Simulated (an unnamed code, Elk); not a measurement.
**Convergence of BeTe**

```
Be Te
1.0
     0.00000    2.77000    2.77000
     2.77000    0.00000    2.77000
     2.77000    2.77000    0.00000
Be Te
1 1
Direct
  0.00000 0.00000 0.00000
  0.75000 0.75000 0.75000
```

Atoms are numbered in the order listed.

The cell is COD entry 9008838, as deposited and not checked against the literature; nothing was relaxed. It differs from other determinations.

Spin–orbit coupling is left out, though it moves levels of the heavy atoms by tenths of an eV or more.

Sphere radii of the base run: Be 1.70, Te 2.46 bohr.

Level of theory: Elk 11.2.3 with local patches, DFT, PBE, all-electron APW+lo, Dirac cores, scalar-relativistic bands.

Numerical set-up: a Γ-centred 9×9×9 k mesh, Fermi–Dirac smearing of 0.0272 eV, R·Kmax = 8 on the mean sphere radius, lmax = 10, no spin polarisation; the unnamed code's LAPW agrees with Elk's plain run of this crystal within 0.15 eV in the gap (where the two part, Elk's levels and gaps are left out). One setting is then changed at a time.

| basis extension | free energy less the base's (meV/atom) | gap on the mesh (eV) | Be1 1s below the valence-band top (eV) | charge in the sphere of Be1 (e) | loops | basis size at Γ |
| --- | --- | --- | --- | --- | --- | --- |
| as above (base) | 0.0 | 1.901 | 100.34 | 2.649 | 17 | 305 |
| nxlo = 1 | -1.4 | 1.901 | 100.34 | 2.649 | 17 | 317 |
| conduction local orbitals added | -1.1 | 1.900 | 100.34 | 2.649 | 17 | 430 |
| nxoapwlo = 1 (LAPW in place of APW) | 0.7 | 1.899 | 100.34 | 2.649 | 17 | 305 |
| nxlo = 2 with conduction local orbitals | ? | 1.900 | 100.34 | 2.649 | 17 | 458 |
| linearisation energies follow the Fermi level | 0.4 | 1.900 | 100.34 | 2.649 | 18 | 305 |

Task: What belongs in the row "nxlo = 2 with conduction local orbitals", column "free energy less the base's (meV/atom)"?

Result: -2.5.

Wall times with 2 atoms in the input: unnamed code, 20 s, on one thread (processor not recorded). Time covers all that its run computed. The unnamed code was a development build.
